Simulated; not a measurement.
# Cs2SiF6: a trial structure relaxed, part 3 of 3

Aim: relax Cs2SiF6 from this start, structure reported for this formula (Fm-3m, No. 225), and see where it ends.

DFT PBE, scalar-relativistic, plane waves, PAW. Earlier steps stand in the parts before.

### Step 4. Full relaxation

The input, input.yaml:

```yaml
crystal:
  lattice:
    - [0.0, 4.520628508, 4.520628508]
    - [4.520628508, 0.0, 4.520628508]
    - [4.520628508, 4.520628508, 0.0]
  atoms:
    - { symbol: Cs, position: [0.25, 0.25, 0.25] }
    - { symbol: Cs, position: [0.75, 0.75, 0.75] }
    - { symbol: Si, position: [0.0, 0.0, 0.0] }
    - { symbol: F, position: [0.8096000983, 0.1903999017, 0.1903999017] }
    - { symbol: F, position: [0.1903999017, 0.8096000983, 0.1903999017] }
    - { symbol: F, position: [0.1903999017, 0.8096000983, 0.8096000983] }
    - { symbol: F, position: [0.8096000983, 0.1903999017, 0.8096000983] }
    - { symbol: F, position: [0.1903999017, 0.1903999017, 0.8096000983] }
    - { symbol: F, position: [0.8096000983, 0.8096000983, 0.1903999017] }
basis:
  ecutwfc: 420
kpoints:
  mp_grid: { grid: [6, 6, 6] }
hamiltonian:
  xc: pbe
scf:
  occupations: { method: gaussian, width: 0.02 }
output:
  forces: true
  stress: true
  eigenvalues: true
relax:
  adjacent_minimum: "off"
  f_tol: 0.01
  max_steps: 80
  cell: { stress_tol: 0.05 }
```

Started as:

```console
dft run input.yaml --threads 1 --pin off --max-ram 2560MiB --backend cpu --events-out ev --progress --plain --runs-dir out
```

What it wrote:

```text
Warning: RAYON_NUM_THREADS=1 ignored (pool sized by the plan → 1); use --threads N
[... 10 set-up lines as earlier in the session ...]
Crystal: 9 atoms, lattice volume = 184.768 Å³
Basis set: ecut = 420 eV, 3695 PW (Γ), exchange–correlation on 90×90×90 points (8 copies of the dense FFT grid, shifted against one another)
Bands: 41, of which v1, the nominal top of the filled ones, is band 32 counted from 1 (31 counted from 0)
[... 1 set-up line as earlier in the session ...]
Space group: Fm-3m (ITA 225), of the structure as read, at distance tolerance 5.7e-5 Å
k-points: 16 of 216
[... 10 set-up lines as earlier in the session ...]
SCF iter   1: F=—  HF=-16839.318190 eV  |F-HF|=—  |Δ(HF+E_count)|=         —  Δρ=5.76e-4  dr2=1.77e-4  ethr=1.77e-3  ⟨swp⟩=8.4  Hψ=3333  notcnv=0  defer=2
preconditioner: auto → Resta (q_TF=auto, 2.286 Å⁻¹)  ε∞=2.8  [insulator: Δε(μ)=6.934 eV  Ē_g=16.513 eV  σ=0.020 eV  W_gap=1.00  n_scr=26 (ndim 8)  ℏωp=21.9 eV  f_vac=0.195  D(μ)=0.00/eV (n_scr^D=0)  ε∞_Penn≈2.8]
SCF iter   2: F=—  HF=-16839.319598 eV  |F-HF|=—  |Δ(HF+E_count)|=   1.41e-3  Δρ=3.50e-4  dr2=1.08e-4  ethr=2.76e-7  ⟨swp⟩=3.0  Hψ=1870  notcnv=0  defer=39
SCF iter   3: F=—  HF=-16839.319776 eV  |F-HF|=—  |Δ(HF+E_count)|=   1.78e-4  Δρ=1.67e-4  dr2=2.29e-5  ethr=1.68e-7  ⟨swp⟩=2.0  Hψ=1137  notcnv=0  defer=39
SCF iter   4: F=—  HF=-16839.319872 eV  |F-HF|=—  |Δ(HF+E_count)|=   9.53e-5  Δρ=4.21e-5  dr2=2.93e-6  ethr=3.57e-8  ⟨swp⟩=2.0  Hψ=1121  notcnv=0  defer=39
SCF iter   5: F=—  HF=-16839.319872 eV  |F-HF|=—  |Δ(HF+E_count)|=   2.14e-7  Δρ=1.99e-5  dr2=9.25e-7  ethr=4.57e-9  ⟨swp⟩=2.1  Hψ=1116  notcnv=0  defer=39
SCF iter   6: F=-16839.319871 eV  HF=-16839.319871 eV  |F-HF|=1.54e-8  |Δ(HF+E_count)|=   5.84e-7  Δρ=1.87e-6  dr2=1.04e-8  ethr=1.56e-10  ⟨swp⟩=10.0  Hψ=3520  notcnv=0
SCF 1 converged in 6 iterations: F = -16839.319871 eV  dr2 = 1.04e-8
relax step   1: F+E_penalty+E_count = -16839.31987120 eV  Δ(F+E_penalty+E_count) = +0.000e0 eV  max|allowed force component| = 2.172e-2 eV/Å  Δτ_max = 0.0000 Å  P = +0.209 GPa  Ω = 184.768 Å³  (6 SCF iters, dr2 threshold 1.00e-7 eV, accepted)
Crystal: 9 atoms, lattice volume = 187.753 Å³
[... 2 set-up lines as earlier in the session ...]
iter 1 solved again at ethr=3.36e-6 eV; its pass at ethr=3.10e-3 eV (dr2=2.15e-3 eV) is discarded
SCF iter   1: F=—  HF=-16839.315270 eV  |F-HF|=—  |Δ(HF+E_count)|=         —  Δρ=1.80e-3  dr2=2.15e-3  ethr=3.36e-6  ⟨swp⟩=2.5  Hψ=3420  notcnv=0
preconditioner: auto → Resta (q_TF=auto, 2.280 Å⁻¹)  ε∞=2.7  [insulator: Δε(μ)=6.888 eV  Ē_g=16.469 eV  σ=0.020 eV  W_gap=1.00  n_scr=26 (ndim 8)  ℏωp=21.7 eV  f_vac=0.202  D(μ)=0.00/eV (n_scr^D=0)  ε∞_Penn≈2.7]
SCF iter   2: F=—  HF=-16839.314805 eV  |F-HF|=—  |Δ(HF+E_count)|=   4.65e-4  Δρ=8.86e-4  dr2=5.47e-4  ethr=3.36e-6  ⟨swp⟩=2.0  Hψ=924  notcnv=0
SCF iter   3: F=—  HF=-16839.314674 eV  |F-HF|=—  |Δ(HF+E_count)|=   1.31e-4  Δρ=2.78e-4  dr2=1.13e-4  ethr=8.55e-7  ⟨swp⟩=2.0  Hψ=1056  notcnv=0
SCF iter   4: F=—  HF=-16839.314633 eV  |F-HF|=—  |Δ(HF+E_count)|=   4.07e-5  Δρ=7.43e-5  dr2=6.57e-6  ethr=1.77e-7  ⟨swp⟩=2.1  Hψ=993  notcnv=0
SCF iter   5: F=—  HF=-16839.314728 eV  |F-HF|=—  |Δ(HF+E_count)|=   9.51e-5  Δρ=7.94e-6  dr2=1.75e-7  ethr=1.03e-8  ⟨swp⟩=2.1  Hψ=960  notcnv=0
SCF iter   6: F=-16839.314728 eV  HF=-16839.314728 eV  |F-HF|=2.54e-8  |Δ(HF+E_count)|=   2.08e-7  Δρ=1.86e-6  dr2=1.03e-8  ethr=1.71e-10  ⟨swp⟩=6.6  Hψ=2865  notcnv=0
SCF 2 converged in 6 iterations: F = -16839.314728 eV  dr2 = 1.03e-8
relax step   2: F+E_penalty+E_count = -16839.31472771 eV  Δ(F+E_penalty+E_count) = +5.143e-3 eV  max|allowed force component| = 2.292e-4 eV/Å  Δτ_max = 0.0095 Å  P = -0.074 GPa  Ω = 187.753 Å³  energy of the carried Pulay correction = -6.989e-3 eV  (6 SCF iters, dr2 threshold 1.09e-7 eV, accepted)
Crystal: 9 atoms, lattice volume = 187.101 Å³
iter 1 solved again at ethr=1.43e-7 eV; its pass at ethr=3.10e-3 eV (dr2=9.15e-5 eV) is discarded
SCF iter   1: F=—  HF=-16839.316328 eV  |F-HF|=—  |Δ(HF+E_count)|=         —  Δρ=3.76e-4  dr2=9.68e-5  ethr=1.43e-7  ⟨swp⟩=2.8  Hψ=2833  notcnv=0
preconditioner: auto → Resta (q_TF=auto, 2.282 Å⁻¹)  ε∞=2.7  [insulator: Δε(μ)=6.874 eV  Ē_g=16.458 eV  σ=0.020 eV  W_gap=1.00  n_scr=26 (ndim 8)  ℏωp=21.7 eV  f_vac=0.199  D(μ)=0.00/eV (n_scr^D=0)  ε∞_Penn≈2.7]
SCF iter   2: F=—  HF=-16839.316299 eV  |F-HF|=—  |Δ(HF+E_count)|=   2.99e-5  Δρ=1.86e-4  dr2=2.47e-5  ethr=1.43e-7  ⟨swp⟩=2.7  Hψ=1173  notcnv=0
SCF iter   3: F=—  HF=-16839.316305 eV  |F-HF|=—  |Δ(HF+E_count)|=   6.18e-6  Δρ=5.86e-5  dr2=5.11e-6  ethr=3.86e-8  ⟨swp⟩=2.9  Hψ=1264  notcnv=0
SCF iter   4: F=—  HF=-16839.316398 eV  |F-HF|=—  |Δ(HF+E_count)|=   9.35e-5  Δρ=1.56e-5  dr2=2.85e-7  ethr=7.99e-9  ⟨swp⟩=2.1  Hψ=999  notcnv=0
SCF iter   5: F=-16839.316398 eV  HF=-16839.316398 eV  |F-HF|=1.14e-8  |Δ(HF+E_count)|=   3.55e-8  Δρ=1.57e-6  dr2=7.98e-9  ethr=2.17e-11  ⟨swp⟩=4.7  Hψ=3098  notcnv=0
SCF 3 converged in 5 iterations: F = -16839.316398 eV  dr2 = 7.98e-9
relax step   3: F+E_penalty+E_count = -16839.31639819 eV  Δ(F+E_penalty+E_count) = -1.670e-3 eV  max|allowed force component| = 2.864e-3 eV/Å  Δτ_max = 0.0020 Å  P = -0.009 GPa  Ω = 187.101 Å³  energy of the carried Pulay correction = -5.473e-3 eV  (5 SCF iters, dr2 threshold 1.39e-8 eV, accepted)
[... 1 set-up line as earlier in the session ...]
iter 1 solved again at ethr=1.92e-7 eV; its pass at ethr=3.10e-3 eV (dr2=1.23e-4 eV) is discarded
SCF iter   1: F=—  HF=-16839.321937 eV  |F-HF|=—  |Δ(HF+E_count)|=         —  Δρ=1.26e-4  dr2=3.45e-6  ethr=1.92e-7  ⟨swp⟩=3.6  Hψ=5420  notcnv=0
preconditioner: auto → Resta (q_TF=auto, 2.282 Å⁻¹)  ε∞=2.7  [insulator: Δε(μ)=6.877 eV  Ē_g=16.462 eV  σ=0.020 eV  W_gap=1.00  n_scr=26 (ndim 8)  ℏωp=21.7 eV  f_vac=0.199  D(μ)=0.00/eV (n_scr^D=0)  ε∞_Penn≈2.7]
SCF iter   2: F=—  HF=-16839.322261 eV  |F-HF|=—  |Δ(HF+E_count)|=   3.23e-4  Δρ=5.58e-5  dr2=8.08e-7  ethr=5.40e-9  ⟨swp⟩=2.0  Hψ=1192  notcnv=0
SCF iter   3: F=—  HF=-16839.322333 eV  |F-HF|=—  |Δ(HF+E_count)|=   7.29e-5  Δρ=2.09e-5  dr2=8.13e-8  ethr=1.26e-9  ⟨swp⟩=2.0  Hψ=963  notcnv=0
SCF iter   4: F=—  HF=-16839.322343 eV  |F-HF|=—  |Δ(HF+E_count)|=   9.67e-6  Δρ=7.20e-7  dr2=1.07e-9  ethr=1.27e-10  ⟨swp⟩=2.0  Hψ=1168  notcnv=0
SCF iter   5: F=—  HF=-16839.322343 eV  |F-HF|=—  |Δ(HF+E_count)|=  5.13e-10  Δρ=1.63e-7  dr2=9.81e-11  ethr=1.00e-12  ⟨swp⟩=5.8  Hψ=2816  notcnv=0
SCF iter   6: F=-16839.322343 eV  HF=-16839.322343 eV  |F-HF|=6.18e-11  |Δ(HF+E_count)|=  1.24e-10  Δρ=6.12e-8  dr2=2.00e-11  ethr=1.00e-12  ⟨swp⟩=4.0  Hψ=2040  notcnv=0
SCF 4 converged in 6 iterations: F = -16839.322343 eV  dr2 = 2.00e-11
relax step   4: F+E_penalty+E_count = -16839.32234311 eV  Δ(F+E_penalty+E_count) = -5.945e-3 eV  max|allowed force component| = 1.982e-3 eV/Å  Δτ_max = 0.0000 Å  P = +0.060 GPa  Ω = 187.101 Å³  stress off target by 6.00e-2 GPa  SCF on the basis re-selected at this cell (its energy is not comparable with the rows above)  (6 SCF iters)
basis re-selected at this cell: Δ(F+E_penalty+E_count) = -5.945e-3 eV, ΔP = +0.069 GPa vs the last step (what re-selecting the basis moved, of the pressure what is left beyond the Pulay correction that the steps carried, after the strain that the cell walked since its last selection, with what the two solves' SCF thresholds leave and, on support functions, any second-order correction that the steps lacked; it is no measure of the basis error at this ecutwfc). This SCF's stress stands 6.00e-2 GPa from its target on what of the cell is left free (relax.cell.stress_tol is 5.00e-2 GPa) and its largest allowed force component is 1.98e-3 eV/Å (relax.f_tol is 1.00e-2 eV/Å): not within both, so this SCF does not close the relaxation
Crystal: 9 atoms, lattice volume = 187.656 Å³
iter 1 solved again at ethr=8.48e-8 eV; its pass at ethr=3.10e-3 eV (dr2=5.43e-5 eV) is discarded
SCF iter   1: F=—  HF=-16839.321090 eV  |F-HF|=—  |Δ(HF+E_count)|=         —  Δρ=2.51e-4  dr2=5.26e-5  ethr=8.48e-8  ⟨swp⟩=2.8  Hψ=2818  notcnv=0
preconditioner: auto → Resta (q_TF=auto, 2.280 Å⁻¹)  ε∞=2.7  [insulator: Δε(μ)=6.869 eV  Ē_g=16.453 eV  σ=0.020 eV  W_gap=1.00  n_scr=26 (ndim 8)  ℏωp=21.7 eV  f_vac=0.200  D(μ)=0.00/eV (n_scr^D=0)  ε∞_Penn≈2.7]
SCF iter   2: F=—  HF=-16839.321066 eV  |F-HF|=—  |Δ(HF+E_count)|=   2.49e-5  Δρ=1.28e-4  dr2=1.54e-5  ethr=8.22e-8  ⟨swp⟩=2.6  Hψ=969  notcnv=0
SCF iter   3: F=—  HF=-16839.321063 eV  |F-HF|=—  |Δ(HF+E_count)|=   2.42e-6  Δρ=4.71e-5  dr2=3.37e-6  ethr=2.41e-8  ⟨swp⟩=2.0  Hψ=896  notcnv=0
SCF iter   4: F=—  HF=-16839.321165 eV  |F-HF|=—  |Δ(HF+E_count)|=   1.02e-4  Δρ=1.26e-5  dr2=1.82e-7  ethr=5.27e-9  ⟨swp⟩=2.0  Hψ=1040  notcnv=0
SCF iter   5: F=-16839.321165 eV  HF=-16839.321165 eV  |F-HF|=7.16e-9  |Δ(HF+E_count)|=   2.92e-8  Δρ=1.22e-6  dr2=4.58e-9  ethr=1.41e-11  ⟨swp⟩=3.7  Hψ=2884  notcnv=0
SCF 5 converged in 5 iterations: F = -16839.321165 eV  dr2 = 4.58e-9
relax step   5: F+E_penalty+E_count = -16839.32116476 eV  Δ(F+E_penalty+E_count) = +1.178e-3 eV  max|allowed force component| = 8.914e-3 eV/Å  Δτ_max = 0.0013 Å  P = -0.012 GPa  Ω = 187.656 Å³  energy of the carried Pulay correction = -1.304e-3 eV  (5 SCF iters, dr2 threshold 9.01e-9 eV, accepted)
iter 1 solved again at ethr=1.76e-7 eV; its pass at ethr=3.10e-3 eV (dr2=1.12e-4 eV) is discarded
SCF iter   1: F=—  HF=-16839.322588 eV  |F-HF|=—  |Δ(HF+E_count)|=         —  Δρ=2.98e-5  dr2=2.45e-7  ethr=1.76e-7  ⟨swp⟩=3.6  Hψ=5427  notcnv=0
preconditioner: auto → Resta (q_TF=auto, 2.280 Å⁻¹)  ε∞=2.7  [insulator: Δε(μ)=6.865 eV  Ē_g=16.450 eV  σ=0.020 eV  W_gap=1.00  n_scr=26 (ndim 8)  ℏωp=21.7 eV  f_vac=0.200  D(μ)=0.00/eV (n_scr^D=0)  ε∞_Penn≈2.7]
SCF iter   2: F=—  HF=-16839.322689 eV  |F-HF|=—  |Δ(HF+E_count)|=   1.01e-4  Δρ=1.26e-5  dr2=5.91e-8  ethr=3.83e-10  ⟨swp⟩=2.0  Hψ=1168  notcnv=0
SCF iter   3: F=—  HF=-16839.322689 eV  |F-HF|=—  |Δ(HF+E_count)|=   3.52e-8  Δρ=5.09e-6  dr2=6.83e-9  ethr=9.23e-11  ⟨swp⟩=2.2  Hψ=893  notcnv=0
SCF iter   4: F=—  HF=-16839.322689 eV  |F-HF|=—  |Δ(HF+E_count)|=   5.74e-9  Δρ=1.84e-7  dr2=1.90e-10  ethr=1.07e-11  ⟨swp⟩=2.0  Hψ=1040  notcnv=0
SCF iter   5: F=-16839.322689 eV  HF=-16839.322689 eV  |F-HF|=2.91e-11  |Δ(HF+E_count)|=  3.13e-10  Δρ=7.57e-8  dr2=1.41e-11  ethr=1.00e-12  ⟨swp⟩=5.4  Hψ=2384  notcnv=0
SCF 6 converged in 5 iterations: F = -16839.322689 eV  dr2 = 1.41e-11
relax step   6: F+E_penalty+E_count = -16839.32268900 eV  Δ(F+E_penalty+E_count) = -1.524e-3 eV  max|allowed force component| = 8.688e-3 eV/Å  Δτ_max = 0.0000 Å  P = -0.004 GPa  Ω = 187.656 Å³  stress off target by 4.16e-3 GPa  SCF on the basis re-selected at this cell (its energy is not comparable with the rows above)  (5 SCF iters)
basis re-selected at this cell: Δ(F+E_penalty+E_count) = -1.524e-3 eV, ΔP = +0.008 GPa vs the last step (what re-selecting the basis moved, of the pressure what is left beyond the Pulay correction that the steps carried, after the strain that the cell walked since its last selection, with what the two solves' SCF thresholds leave and, on support functions, any second-order correction that the steps lacked; it is no measure of the basis error at this ecutwfc). This SCF's stress stands 4.16e-3 GPa from its target on what of the cell is left free (relax.cell.stress_tol is 5.00e-2 GPa) and its largest allowed force component is 8.69e-3 eV/Å (relax.f_tol is 1.00e-2 eV/Å): within both
SCF converged after 5 iterations
Free energy (F): -16839.322689 eV
Harris-Foulkes:  -16839.322689 eV  (|F-HF|=2.91e-11)
Internal energy: -16839.322689 eV  (E = F + TS)
E sigma→0 (E₀):  -16839.322689 eV
Fermi energy:    3.800570 eV
--- Per-component energies (eV) ---
  E_band       = -402.704035
  E_kinetic    = 1577.690338
  E_local      = -5567.298804  (includes V_loc(G=0)·N_el)
  E_nonlocal   = 521.153983
  E_hartree    = 2213.149912
  E_xc         = -886.901634
  E_vxc        = -919.231853  (∫ρ·V_xc dr)
  E_paw        = -11850.041341  (= ΣΔE_a)
  E_vpaw       = -441.329805  (= ΣTr[D̂ρ^β])
  E_aug_tail   = 0.012302  (compensation charges beyond the density's cutoff)
  E_ewald      = -2847.087445
  E_smearing   = -0.000000  (= −TS)
  E_closure    = -0.000000  (closes the sum)
  Σ components = -16839.322689   (vs F -16839.322689, Δ=0.00e0)
--- Forces (eV/Å), atoms counted from 1 ---
  atom   1  Cs     0.00000000     0.00000000    -0.00000000
  atom   2  Cs    -0.00000000    -0.00000000     0.00000000
  atom   3  Si    -0.00000000     0.00000000    -0.00000000
  atom   4  F     -0.00868769     0.00000000     0.00000000
  atom   5  F      0.00000000    -0.00868769     0.00000000
  atom   6  F      0.00868769    -0.00000000    -0.00000000
  atom   7  F     -0.00000000     0.00868769    -0.00000000
  atom   8  F     -0.00000000    -0.00000000    -0.00868769
  atom   9  F      0.00000000     0.00000000     0.00868769
  max |Σ_I F_I| component: 1.75e-18 eV/Å
--- Stress (GPa, compression-positive) ---
       -0.004162      -0.000000      -0.000000
       -0.000000      -0.004162      -0.000000
       -0.000000      -0.000000      -0.004162
  P = ⅓ Tr σ = -0.0042 GPa (-0.042 kbar)
--- Band table (eV; the first three rows and the last of 16) ---
  k-point 0: bands = ["-21.1124", "-19.9453", "-19.9453", "-19.9453", "-19.4637", "-19.4637", "-16.9593", "-16.9242", "-5.3272", "-4.3002", "-4.3002", "-4.3002", "-3.9898", "-3.9898", "-3.9898", "-2.9171", "-2.9171", "-2.9171", "-1.4475", "-1.4475", "-1.4475", "-1.3221", "-1.3221", "-0.4200", "-0.4200", "-0.4200", "-0.2739", "-0.2739", "-0.2739", "0.3679", "0.3679", "0.3679", "7.2331", "8.9483", "8.9483", "9.5982", "9.5982", "9.5982", "11.7278", "11.7278", "11.7278"]
  k-point 1: bands = ["-21.1087", "-19.9491", "-19.9450", "-19.9450", "-19.4643", "-19.4643", "-16.9582", "-16.9289", "-5.3220", "-4.2562", "-4.2562", "-4.2058", "-3.9752", "-3.9752", "-3.9346", "-2.9746", "-2.9503", "-2.9503", "-1.5705", "-1.5007", "-1.5007", "-1.3274", "-1.3274", "-0.4240", "-0.4240", "-0.4140", "-0.3351", "-0.2726", "-0.2726", "0.3610", "0.3627", "0.3627", "7.5111", "9.1221", "9.1221", "9.5403", "9.7668", "9.7668", "11.6053", "11.6239", "11.6239"]
  k-point 2: bands = ["-21.1013", "-19.9566", "-19.9443", "-19.9443", "-19.4655", "-19.4655", "-16.9552", "-16.9392", "-5.3108", "-4.1464", "-4.1464", "-3.9823", "-3.9611", "-3.9611", "-3.8042", "-3.1145", "-3.0222", "-3.0222", "-1.8518", "-1.6091", "-1.6091", "-1.3331", "-1.3331", "-0.4490", "-0.4490", "-0.4457", "-0.4016", "-0.2549", "-0.2549", "0.3463", "0.3502", "0.3502", "8.1917", "9.4339", "9.5851", "9.5851", "10.1940", "10.1940", "11.2450", "11.2450", "11.3867"]
  k-point 15: bands = ["-21.0926", "-19.9547", "-19.9500", "-19.9477", "-19.4699", "-19.4640", "-16.9526", "-16.9502", "-5.3033", "-4.0669", "-3.9954", "-3.9096", "-3.8418", "-3.7420", "-3.6060", "-3.1872", "-3.1761", "-3.1622", "-2.0087", "-1.8818", "-1.7948", "-1.3948", "-1.3305", "-0.5132", "-0.4659", "-0.4461", "-0.4048", "-0.2933", "-0.2646", "0.3162", "0.3307", "0.3524", "9.0018", "9.3285", "9.5813", "9.8014", "10.1589", "10.8159", "10.9762", "11.3653", "11.4147"]
--- Relaxed structure (4 steps of the walk, 4 accepted, 2 SCFs on fresh bases) ---
  F+E_penalty+E_count = -16839.32268900 eV   max|allowed force component| = 8.688e-3 eV/Å   (the final SCF, on the basis selected at the relaxed cell)
  cell:  # Å, volume = 187.6557 Å³
    - [-2.0540718348672386e-34, 4.544058266915955, 4.544058266915955]
    - [4.544058266915955, -4.4584506877216027e-35, 4.544058266915955]
    - [4.544058266915955, 4.544058266915955, 1.703765023499463e-34]
  atoms:
    - { symbol: Cs, position: [0.25, 0.25, 0.25] }
    - { symbol: Cs, position: [0.75, 0.75, 0.75] }
    - { symbol: Si, position: [3.730757149742839e-20, -5.3296530710612175e-21, 5.329653071061145e-21] }
    - { symbol: F, position: [0.8105766318957052, 0.18942336810429483, 0.18942336810429483] }
    - { symbol: F, position: [0.18942336810429483, 0.8105766318957052, 0.18942336810429483] }
    - { symbol: F, position: [0.18942336810429494, 0.8105766318957051, 0.8105766318957051] }
    - { symbol: F, position: [0.8105766318957051, 0.18942336810429494, 0.8105766318957051] }
    - { symbol: F, position: [0.1894233681042948, 0.1894233681042948, 0.8105766318957052] }
    - { symbol: F, position: [0.8105766318957051, 0.8105766318957051, 0.18942336810429494] }
```

Wall time 37 s (1 thread of Arm Neoverse V2, shared host); peak memory 0.47 GiB.

The steps of the relaxation:

```
step  energy from step 1 (eV/cell)  largest force component (eV/Å)  pressure (GPa)  volume (Å³)
   1                        0.0000                          0.0217            0.21       184.77
   2                        0.0051                          0.0002           -0.07       187.75
   3                        0.0035                          0.0029           -0.01       187.10
   4                       -0.0025                          0.0020            0.06       187.10
   5                       -0.0013                          0.0089           -0.01       187.66
   6                       -0.0028                          0.0087            0.00       187.66
```

Step 1 is the start. Steps 4, 6 each repeat the geometry before them on a plane-wave basis chosen anew, so the energy can jump there without any move. The walk judges its steps with a correction for the finite basis (Pulay term) that this column leaves out, so accepted steps can climb here and lower ones be refused.

Lengths and angles in the start's conventional setting:

|  | before | after | change |
| --- | --- | --- | --- |
| a (Å) | 9.041 | 9.088 | +0.5 % |
| b (Å) | 9.041 | 9.088 | +0.5 % |
| c (Å) | 9.041 | 9.088 | +0.5 % |
| volume (Å³/atom) | 20.53 | 20.85 | +1.6 % |
| shortest distance (Å) | 1.721 | 1.722 | 0.0 % |
| space group (0.01 Å) | Fm-3m | Fm-3m | same |

Forces and stress were held to the start's 48 operations: a distortion of lower symmetry was not tested.

### Step 5. Variant: pseudopotentials.kind nc, n_extra_bands 1, ecutwfc left out

The input, input.yaml:

```yaml
crystal:
  lattice:
    - [0.0, 4.5440582669, 4.5440582669]
    - [4.5440582669, 0.0, 4.5440582669]
    - [4.5440582669, 4.5440582669, 0.0]
  atoms:
    - { symbol: Cs, position: [0.25, 0.25, 0.25] }
    - { symbol: Cs, position: [0.75, 0.75, 0.75] }
    - { symbol: Si, position: [0.0, 0.0, 0.0] }
    - { symbol: F, position: [0.8105766319, 0.1894233681, 0.1894233681] }
    - { symbol: F, position: [0.1894233681, 0.8105766319, 0.1894233681] }
    - { symbol: F, position: [0.1894233681, 0.8105766319, 0.8105766319] }
    - { symbol: F, position: [0.8105766319, 0.1894233681, 0.8105766319] }
    - { symbol: F, position: [0.1894233681, 0.1894233681, 0.8105766319] }
    - { symbol: F, position: [0.8105766319, 0.8105766319, 0.1894233681] }
kpoints:
  mp_grid: { grid: [6, 6, 6] }
hamiltonian:
  xc: pbe
  pseudopotentials: { kind: nc }
scf:
  occupations: { method: gaussian, width: 0.02 }
  n_extra_bands: 1
output:
  forces: true
  eigenvalues: true
  stress: true
```

Started as:

```console
dft run input.yaml --threads 1 --pin off --max-ram 2560MiB --backend cpu --events-out ev --progress --plain --runs-dir out
```

What it wrote (excerpt; [...] marks lines left out):

```text
Warning: RAYON_NUM_THREADS=1 ignored (pool sized by the plan → 1); use --threads N
scf.n_extra_bands = 1 over 32 filled bands (N_el = 64.0): the run solves 33 bands
[...]
Pseudopotentials: kind: nc
Pseudopotential: Cs, nc, valence charge 9, recommended cutoff 680.284656 eV (normal), Cs.nc.paw
Pseudopotential: Si, nc, valence charge 4, recommended cutoff 489.804952 eV (normal), Si.nc.paw
Pseudopotential: F, nc, valence charge 7, recommended cutoff 1320 eV (normal), F.nc.paw
[...]
  atom   5  F      0.00000000     0.01586758     0.00000000
  atom   6  F     -0.01586758     0.00000000    -0.00000000
  atom   7  F     -0.00000000    -0.01586758     0.00000000
  atom   8  F      0.00000000     0.00000000     0.01586758
[...]
--- Stress (GPa, compression-positive) ---
        0.042603       0.000000       0.000000
        0.000000       0.042603       0.000000
        0.000000       0.000000       0.042603
  P = ⅓ Tr σ = 0.0426 GPa (0.426 kbar)
--- Band table (eV; the first three rows and the last of 16) ---
[...]
```

It took 33 s on 1 thread of Arm Neoverse V2, shared host; peak memory 0.98 GiB.

| run | ending | energy change | pressure (GPa) | gap (eV) | force (eV/Å) | cycles | time |
| --- | --- | --- | --- | --- | --- | --- | --- |
| step 4 | converged | - | 0.0 | 6.87 | 0.01 | - | 37 s |
| variant | converged | not comparable | 0.0 | 6.85 | 0.02 | 9 | 33 s |

After a change of potentials the difference of the totals has no physical meaning; pressure, gap, moments and forces, where computed, barely move.

### Step 6. Results

What follows sums up all 3 parts. Changes of volume or cell count from the first structure of part 1.

Formation energies count from the elements, computed with the same settings in runs not shown here.

| quantity | value |
| --- | --- |
| cell (conventional) | a = 9.088 Å, b = 9.088 Å, c = 9.088 Å, α = 90.00°, β = 90.00°, γ = 90.00° |
| space group | Fm-3m (No. 225) |
| volume | 20.85 Å³/atom |
| gap on the mesh | 6.87 eV |
| formation energy from the elements | -3.158 eV/atom |

The space group stayed Fm-3m, and from the first guess the volume went from 19.52 to 20.85 Å³/atom. With -3.16 eV/atom it lies under the elements, which doesn't yet make it stable against other compounds of them.

These are semilocal Kohn-Sham gaps, which aren't the measured quantity. Such gaps usually fall short of the measured ones.
